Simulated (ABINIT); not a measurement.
# HfS2 (P-3m1) in ABINIT: notebook

Aim: see how the results for HfS2 move with the level of theory and the settings. Levels: LDA, PBE. Tasks: single point.

All numbers are computed with ABINIT 10.8.3 (patched build); they aren't measurements. Logs are shortened: lines on timing, memory, paths and dates and some standing lists are left out, and cuts for length are marked. The log counts tension as positive stress, the text compression.

**Measured values to compare with.**

“Stress-Tuned Optical Transitions in Layered 1T-MX2 (M= Hf, Zr, Sn; X= S, Se) Crystals”, 2022, arxiv:2210.12074 quotes, for a bulk crystal of HfS2: band gap 1.96 eV (indirect).

From “Stress-Tuned Optical Transitions in Layered 1T-MX2 (M=Hf, Zr, Sn; X=S, Se) Crystals”, 2022, pmc:9565717, for a bulk crystal of HfS2: band gap 1.96 eV (indirect).

The results are compared with them further down.

## Step 1: The crystal as given

Symmetry: P-3m1, No. 164, trigonal system. The conventional cell has a = 3.640 Å, b = 3.640 Å, c = 6.056 Å, α = 90.00°, β = 90.00°, γ = 120.00°. Around Hf (site symmetry -3m) lie 6 S at 2.54 Å. Around S (site symmetry 3m) lie 3 Hf at 2.54 Å.

The cell is a database's computed one.

## Step 2: Single point, LDA

Input file run.abi:

```
pp_dirpath "./"
pseudos "Hf.upf, S.upf"

acell 3*1.0
rprim
     6.8779684858     0.0000000000     0.0000000000
    -3.4389842429     5.9564954351     0.0000000000
     0.0000000000     0.0000000000    11.4433545989
ntypat 2
znucl 72 16
natom 3
typat 1 2 2
xred
     0.0000000000     0.0000000000     0.0000000000
     0.3333333333     0.6666666667     0.2360479500
     0.6666666667     0.3333333333     0.7639520500

ecut 25.0

kptopt 1
ngkpt 6 6 4
nshiftk 1
shiftk 0.0 0.0 0.0

ixc 7

nband 16
occopt 3
tsmear 0.05 eV

nstep 100
tolvrs 1.0e-10

iomode 3
prtwf 0
prtden 0
prteig 0
prtebands 0
enunit 2
```

Potentials or basis: PseudoDojo NC SR LDA v0.4.1 standard.

The run is started by

```bash
> abinit run.abi > log 2>&1
```

run.abo:

```text
.Version 10.8.3 of ABINIT
 Symmetries : space group P-3 m 1 (#164); Bravais hP (primitive hexag.)
================================================================================
 Values of the parameters that define the memory need of the present run
     intxc =       0    ionmov =       0      iscf =       7    lmnmax =       8
     lnmax =       8     mgfft =      54  mpssoang =       4    mqgrid =    3001
     natom =       3  nloc_mem =       1    nspden =       1   nspinor =       1
    nsppol =       1      nsym =      12    n1xccc =    2501    ntypat =       2
    occopt =       3   xclevel =       1
       mpw =        2820          nfft =       55296          nkpt =          24
================================================================================
================================================================================

--------------------------------------------------------------------------------
------------- Echo of variables that govern the present computation ------------
--------------------------------------------------------------------------------
 -outvars: echo values of preprocessed input variables --------
            acell      1.0000000000E+00  1.0000000000E+00  1.0000000000E+00 Bohr
              amu      1.78490000E+02  3.20660000E+01
             ecut      2.50000000E+01 Hartree
           enunit           2
              ixc           7
         kptrlatt        6    0    0      0    6    0      0    0    4
          kptrlen      4.12678109E+01
            natom           3
            nband          16
            ngfft          32      32      54
             nkpt          24
            nstep         100
             nsym          12
           ntypat           2
           occopt           3
           prtden           0
        prtebands           0
           prteig           0
            prtwf           0
            rprim      6.8779684858E+00  0.0000000000E+00  0.0000000000E+00
                      -3.4389842429E+00  5.9564954351E+00  0.0000000000E+00
                       0.0000000000E+00  0.0000000000E+00  1.1443354599E+01
          spgroup         164
           tolvrs      1.00000000E-10
           tsmear      1.83746611E-03 Hartree
            typat      1  2  2
           xangst      0.0000000000E+00  0.0000000000E+00  0.0000000000E+00
                       1.0173469168E-16  2.1013610926E+00  1.4294031062E+00
                       1.8198320888E+00  1.0506805463E+00  4.6261593597E+00
            xcart      0.0000000000E+00  0.0000000000E+00  0.0000000000E+00
                       1.9225070478E-16  3.9709969567E+00  2.7011803942E+00
                       3.4389842429E+00  1.9854984784E+00  8.7421742047E+00
             xred      0.0000000000E+00  0.0000000000E+00  0.0000000000E+00
                       3.3333333333E-01  6.6666666667E-01  2.3604795000E-01
                       6.6666666667E-01  3.3333333333E-01  7.6395205000E-01
            znucl       72.00000   16.00000
[... 118 lines left out ...]
    3      -0.000000000000     -0.000000000000     -0.069194231518

 cartesian coordinates (angstrom) at end:
    1      0.00000000000000     0.00000000000000     0.00000000000000
    2      0.00000000000000     2.10136109264286     1.42940310617541
    3      1.81983208876259     1.05068054632143     4.62615935973634

 cartesian forces (hartree/bohr) at end:
    1     -0.00000000000000    -0.00000000000000    -0.00000000000000
    2     -0.00000000000000    -0.00000000000000    -0.00604667371968
    3      0.00000000000000     0.00000000000000     0.00604667371968
 frms,max,avg= 2.8504293E-03 6.0466737E-03   0.000E+00  0.000E+00  0.000E+00 h/b

 cartesian forces (eV/Angstrom) at end:
    1     -0.00000000000000    -0.00000000000000    -0.00000000000000
    2     -0.00000000000000    -0.00000000000000    -0.31093246423137
    3      0.00000000000000     0.00000000000000     0.31093246423137
 frms,max,avg= 1.4657497E-01 3.1093246E-01   0.000E+00  0.000E+00  0.000E+00 e/A
 length scales=  1.000000000000  1.000000000000  1.000000000000 bohr
              =  0.529177210544  0.529177210544  0.529177210544 angstroms
 Fermi (or HOMO) energy (hartree) =   0.17386   Average Vxc (hartree)=  -0.36784
 Eigenvalues (hartree) for nkpt=  24  k points:
 kpt#   1, nband= 16, wtk=  0.00694, kpt=  0.0000  0.0000  0.0000 (reduced coord)
  -2.12354   -0.97166   -0.96778   -0.96778   -0.32223   -0.26028   -0.01507    0.05244
   0.05244    0.15218    0.15350    0.15350    0.22362    0.22362    0.24803    0.34573
      occupation numbers for kpt#   1
   2.00000    2.00000    2.00000    2.00000    2.00000    2.00000    2.00000    2.00000
   2.00000    1.99999    1.99997    1.99997    0.00000    0.00000    0.00000    0.00000
 prteigrs : prtvol=0 or 1, do not print more k-points.

 Fermi (or HOMO) energy (eV) =   4.73110   Average Vxc (eV)= -10.00953
 Eigenvalues (   eV  ) for nkpt=  24  k points:
 kpt#   1, nband= 16, wtk=  0.00694, kpt=  0.0000  0.0000  0.0000 (reduced coord)
 -57.78449  -26.44030  -26.33475  -26.33475   -8.76835   -7.08250   -0.40997    1.42696
   1.42696    4.14105    4.17702    4.17702    6.08493    6.08493    6.74917    9.40775
 prteigrs : prtvol=0 or 1, do not print more k-points.

--- !EnergyTerms
iteration_state     : {dtset: 1, }
comment             : Components of total free energy in Hartree
kinetic             :  2.20910842533438E+01
hartree             :  1.85383039727165E+01
xc                  : -2.04599764130647E+01
Ewald energy        : -4.65583702364969E+01
psp_core            :  2.00835291374941E+00
local_psp           : -5.99905614549384E+01
non_local_psp       :  5.63332971658260E+00
internal            : -7.87378372481075E+01
'-kT*entropy'       : -8.39711735359035E-08
total_energy        : -7.87378373320787E+01
total_energy_eV     : -2.14256570381642E+03
band_energy         : -1.03979395028796E+01
...

 Cartesian components of stress tensor (hartree/bohr^3)
  sigma(1 1)=  1.78331923E-04  sigma(3 2)=  0.00000000E+00
  sigma(2 2)=  1.78331923E-04  sigma(3 1)=  0.00000000E+00
  sigma(3 3)=  1.22294138E-04  sigma(2 1)=  0.00000000E+00

-Cartesian components of stress tensor (GPa)         [Pressure= -4.6971E+00 GPa]
- sigma(1 1)=  5.24670631E+00  sigma(3 2)=  0.00000000E+00
- sigma(2 2)=  5.24670631E+00  sigma(3 1)=  0.00000000E+00
- sigma(3 3)=  3.59801775E+00  sigma(2 1)=  0.00000000E+00

== END DATASET(S) ==============================================================
================================================================================

 -outvars: echo values of variables after computation  --------
            acell      1.0000000000E+00  1.0000000000E+00  1.0000000000E+00 Bohr
           etotal     -7.8737837332E+01
            fcart     -2.6099230015E-29 -1.5068397475E-29 -0.0000000000E+00
                      -1.0439692006E-28 -1.5068397475E-28 -6.0466737197E-03
                       1.3049615007E-28  1.6575237222E-28  6.0466737197E-03
            rprim      6.8779684858E+00  0.0000000000E+00  0.0000000000E+00
                      -3.4389842429E+00  5.9564954351E+00  0.0000000000E+00
                       0.0000000000E+00  0.0000000000E+00  1.1443354599E+01
           strten      1.7833192274E-04  1.7833192278E-04  1.2229413761E-04
                       0.0000000000E+00  0.0000000000E+00  0.0000000000E+00
           xangst      0.0000000000E+00  0.0000000000E+00  0.0000000000E+00
                       1.0173469168E-16  2.1013610926E+00  1.4294031062E+00
                       1.8198320888E+00  1.0506805463E+00  4.6261593597E+00
             xred      0.0000000000E+00  0.0000000000E+00  0.0000000000E+00
                       3.3333333333E-01  6.6666666667E-01  2.3604795000E-01
                       6.6666666667E-01  3.3333333333E-01  7.6395205000E-01
 Calculation completed.
```

Run time: 38 s. Hardware: 1 thread of Arm Neoverse V1, shared host; peak memory 0.07 GiB.

What came out:

* Free energy: -2142.5657 eV
* Largest force: 0.311 eV/Å
* Band gap on the k mesh: 1.07 eV, indirect (least direct gap 1.84 eV)
* Valence electrons inside the program's atomic spheres: Hf 8.34; S 3.94

Forces on the atoms (eV/Å):
```
Hf   0.000  0.000  0.000
S    0.000  0.000 -0.311
S    0.000  0.000  0.311
```

Levels at points of the mesh, in eV from the valence-band top:
```csv
k point,band 8,band 9,band 10,band 11,band 12,band 13,band 14,band 15,band 16
"(0.00, 0.00, 0.00)",-2.75,-2.75,-0.04,0.00,0.00,1.91,1.91,2.57,5.23
"(0.50, 0.00, 0.00)",-2.83,-2.44,-2.40,-1.75,-1.21,1.22,3.93,3.93,6.20
"(0.00, 0.00, 0.50)",-2.72,-2.72,-1.65,-0.09,-0.09,1.88,1.88,2.83,5.86
"(0.50, 0.00, 0.50)",-3.32,-2.54,-2.28,-1.03,-0.87,1.07,3.92,3.97,5.67
```

Caveat: the cutoff is too short for stress, so the log's stress isn't used; spin-orbit coupling is left out, which moves the levels of the heavy elements.

[end of part 1 of 2]
